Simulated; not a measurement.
# TiB2: the effect of functional

The system is TiB2.

```xyz
3
Lattice="3.0089 0.0000 0.0000 -1.5044 2.6058 0.0000 0.0000 0.0000 3.2067" Properties=species:S:1:pos:R:3 pbc="T T T"
Ti    0.0000    0.0000    0.0000
B     1.5044    0.8686    1.6034
B     0.0000    1.7372    1.6034
```

The cell isn't the ideal one: volume scaled by 0.98.

Alike in all runs:

- Program: an electronic-structure code
- Task: single point
- Potentials or basis: all-electron LAPW, scalar-relativistic
- Basis error allowed: 0.002 eV/atom
- k mesh: 10 × 10 × 8
- Occupations: fermi-dirac, width 0.05 eV
- Spin: no spin polarisation

```tsv
functional	cutoff	pressure (GPa)
LDA	289 eV (chosen from the basis error)	?
PBEsol	286 eV (chosen from the basis error)	0.1
r2SCAN	285 eV (chosen from the basis error)	4.3
```

Q: What does the run with functional LDA give?

A: Pressure -6.2 GPa.

Wall times with 3 atoms in the input: PBEsol single point, 3.4 s; LDA single point, 3.7 s; r2SCAN single point, 4.6 s. They ran on 2 threads of Intel Xeon Platinum 8375C (Ice Lake). Each time covers all that its run computed. The hosts were shared, and the program was a development build.
